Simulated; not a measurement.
Field gradients of AlMo4S8 from run to run

Cell of run 1: a Materials Project structure (computed, not necessarily an observed phase), taken as it stands.

```cif
data_AlMo4S8
_symmetry_space_group_name_H-M 'R3m:H'
_symmetry_Int_Tables_number 160
_cell_length_a 6.9796
_cell_length_b 6.9796
_cell_length_c 16.8325
_cell_angle_alpha 90.000
_cell_angle_beta 90.000
_cell_angle_gamma 120.000
loop_
_atom_site_label
_atom_site_type_symbol
_atom_site_symmetry_multiplicity
_atom_site_Wyckoff_symbol
_atom_site_fract_x
_atom_site_fract_y
_atom_site_fract_z
Al Al 3 a 0.0000 0.0000 0.9976
Mo2 Mo 9 b 0.7241 0.8620 0.4627
Mo3 Mo 3 a 0.0000 0.0000 0.5951
S6 S 3 a 0.0000 0.0000 0.3648
S7 S 9 b 0.8203 0.1797 0.5395
S9 S 9 b 0.1533 0.3066 0.7067
S10 S 3 a 0.0000 0.0000 0.8616
```

One atom of each set is listed; the run and its k-mesh use a cell of 13 atoms with edges of 6.91, 6.91, 6.91 Å.

All runs are DFT with the program (plane waves and PAW, scalar-relativistic unless spin–orbit coupling is named, Γ-centred meshes, Fermi–Dirac smearing where given) in this cell.

Run 1: PBE, gradients read without the response of the cores, atoms as given; 420 eV, 6×6×6 k-points, smearing 0.05 eV.
Run 2: r2SCAN, gradients read without the response of the cores, atoms as given; 500 eV, 6×6×6 k-points, smearing 0.05 eV.
Run 3: LDA, gradients read without the response of the cores, atoms as given; 420 eV, 6×6×6 k-points, smearing 0.05 eV; the PAW files are those made for PBE.

```tsv
run	Mo2 V_zz (η)	Mo3 V_zz (η)	S7 V_zz (η)	S9 V_zz (η)
1	-0.92 (0.66)	2.17 (0.00)	-4.31 (0.05)	2.74 (0.10)
2	1.14 (0.79)	2.45 (0.00)	-4.65 (0.03)	2.75 (0.08)
3	?	?	?	?
```

V_zz in 10²¹ V/m²; 4 of the 7 sets of like atoms are followed.

(1) Estimate the row of run 3.

Answers

(1) Mo2: -0.93 (0.29); Mo3: 2.14 (0.00); S7: -4.36 (0.06); S9: 2.51 (0.10). It lies nearest to run 1, from whose tensors on these sites it differs by 0.23 at most (largest principal value of the difference, on S9). On some sites the largest principal value moves to another axis from run to run, and the sign of V_zz can flip with it.

Without spin–orbit coupling (the program notes it for Mo) the gradients can shift by some per cent, and by up to a factor of two, as the program warns. In runs 1, 2, 3 there is no gap above 0.1 eV, so the gradients can move by 10 % or more with the k-mesh. In runs 2, 3 the atoms aren't at the calculated equilibrium (largest force 0.41, 0.57 eV/Å). The cell isn't the equilibrium one in run 3 (calculated pressure -8 GPa), and the entry's cell may itself be off.

Time and hardware: 3 timed runs behind this (inputs of 13 atoms) needed 16 to 40 s of wall time each, on one thread of AMD EPYC 9R45 (Zen 5). Launch command: `dft run input.yaml --threads 1 --pin off --max-ram 3072MiB --backend cpu --events-out ev --progress --plain --runs-dir out`. The hosts were shared with other jobs. The program was a development build.
